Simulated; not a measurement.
# Symmetry broken, then relaxed in AlGaP2

The calculation used DFT PBE, scalar-relativistic, plane waves, PAW. Settings: plane waves to 420 eV, k-mesh 6×6×2 (Γ-centred), Gaussian smearing 0.05 eV. No spin polarisation. Energies are free energies at this smearing, counted from the undisturbed cell; pressure is positive in compression.

The undisturbed cell (relaxed at this level; it needn't be the usual structure):

```
Al Ga P
1.0
     3.89608    0.00000    0.00000
     0.00000    3.89608    0.00000
     0.00000    0.00000   11.00400
Al Ga P
2 2 4
Direct
  0.50000 0.50000 0.25000
  0.50000 0.50000 0.75000
  0.00000 0.00000 0.50000
  0.00000 0.00000 0.00000
  0.00000 0.50000 0.12558
  0.00000 0.50000 0.62558
  0.50000 0.00000 0.37442
  0.50000 0.00000 0.87442
```

The atoms are displaced (Å, in the unstrained cell):

| atom | ux | uy | uz |
| --- | --- | --- | --- |
| Al1 | -0.016 | -0.008 | -0.009 |
| Al2 | 0.005 | -0.015 | 0.009 |
| Ga3 | 0.011 | 0.012 | 0.002 |
| Ga4 | -0.001 | -0.012 | -0.003 |
| P5 | -0.011 | -0.002 | 0.005 |
| P6 | 0.011 | 0.007 | 0.007 |
| P7 | -0.007 | 0.019 | -0.009 |
| P8 | 0.008 | -0.002 | -0.003 |

The cell is strained by (-0.0307, 0.0316, -0.0009, 0.0717, 0.0388, 0.0117) (xx, yy, zz, yz, xz, xy; engineering shear). The atoms are then relaxed in that fixed cell.

Problem. How much of the energy do the atoms recover?

Solution. The disturbance cost 57.7 meV/atom, and 42.7 meV/atom remain in the strained cell. The final space group reads P1 (tolerance 0.05 Å).

Final structure:

```
Al Ga P
1.0
     3.77656    0.02275    0.07555
     0.02275    4.01904    0.13958
     0.21339    0.39422   10.99425
Al Ga P
2 2 4
Direct
  0.49532 0.50636 0.25203
  0.49531 0.50638 0.75204
  0.99556 0.00493 0.50188
  0.99554 0.00496 0.00187
  0.00432 0.49373 0.12378
  0.00431 0.49372 0.62379
  0.50482 0.99495 0.37230
  0.50482 0.99498 0.87231
```

The relaxation, step by step (energy from the first step):

```
step  ΔE (meV/atom) largest force component (eV/Å) pressure (GPa)
   1            0.0                           0.593             n/a
   2          -12.7                           0.227             n/a
   3          -14.9                           0.033             n/a
   4          -15.0                           0.005             n/a
```

Cost: 3 runs of about 0.71 core-minutes in all, on AMD EPYC 9R45 (Zen 5) (shared hosts).